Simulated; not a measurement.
PbF2 (Fluorocronite):

```
Pb F
1.0
     0.00000    2.96366    2.96366
     2.96366    0.00000    2.96366
     2.96366    2.96366    0.00000
Pb F
1 2
Direct
  0.00000 0.00000 0.00000
  0.75000 0.75000 0.75000
  0.25000 0.25000 0.25000
```

Base run:

```yaml
Program: an electronic-structure code
Functional: r2SCAN
Potentials_or_basis: all-electron LAPW, scalar-relativistic
Cutoff: 241 eV
Density_cutoff: 962 eV
Basis_error_allowed: 0.002 eV/atom
k_mesh: 8 × 8 × 8
Occupations: fermi-dirac, width 0.05 eV
Spin: no spin polarisation
```

Its results: band gap on the k mesh 4.93 eV, indirect (least direct gap 5.08 eV); pressure -0.3 GPa.

**Question.** The run is repeated on the same cell with these changes: functional from r2SCAN to LDA. What comes out?

**Answer.** Band gap on the k mesh 4.25 eV, indirect (least direct gap 4.41 eV); pressure -4.5 GPa.

r2SCAN gives the wider gap, since meta-GGAs in the generalised Kohn-Sham scheme recover part of the derivative discontinuity.

Caveats: spin-orbit coupling is left out, which as a rule narrows the gap of such compounds by several tenths of an eV.

Not every run made on this cell is shown here.

Wall-clock times with 3 atoms in the input: r2SCAN band structure, 8.6 s; LDA band structure, 8.9 s. They ran on 2 threads of Intel Xeon Platinum 8488C (Sapphire Rapids). This isn't a like-for-like benchmark. The hosts were shared with other jobs. The program was a development build.
